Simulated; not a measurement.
InSb (Imm2): electronic heat capacity and spin susceptibility from the density of states

These are results of DFT PBE, scalar-relativistic, plane waves, PAW, not measurements.

Cutoff 420 eV; k points 16×16×16 on the computed 2-atom cell (Γ-centred); Gaussian smearing, width 0.10 eV; no spin polarisation.

Relaxed cell: Imm2, a = 5.582 Å, b = 6.123 Å, c = 3.305 Å, α = 90.00°, β = 90.00°, γ = 90.00°, 2 atoms in the primitive cell. This form isn't the usual stable structure of the compound.

The density of states at the Fermi level is 0.842 states/eV in the cell of 2 atoms (1 formula unit; both spins, tetrahedra on a 24×24×24 mesh).

What Sommerfeld coefficient and Pauli susceptibility does this give?

Per formula unit N(E_F) = 0.842 states/eV. γ = (π²/3) k_B² N(E_F) N_A = 2.357 mJ/(mol K²) per state/eV, so γ = 2.0 mJ/(mol K²), a mole of formula units. χ_P = μ_B² N(E_F) N_A = 3.23×10⁻⁵ emu/mol per state/eV gives 2.7×10⁻⁵ emu/mol. This is the bare band result: a measured γ of the same phase is as a rule larger by a factor 1 + λ from phonons and spin fluctuations, the spin part of χ is larger by the Stoner factor, and a measured χ also holds orbital and core terms. N(E_F) at one energy is sensitive to the mesh where the density of states has sharp peaks.

Spin-orbit coupling is left out, which matters for the bands of heavy elements.

Cost: 1 run of about 4.6 core-minutes, on Intel Xeon Platinum 8488C (Sapphire Rapids) (shared hosts).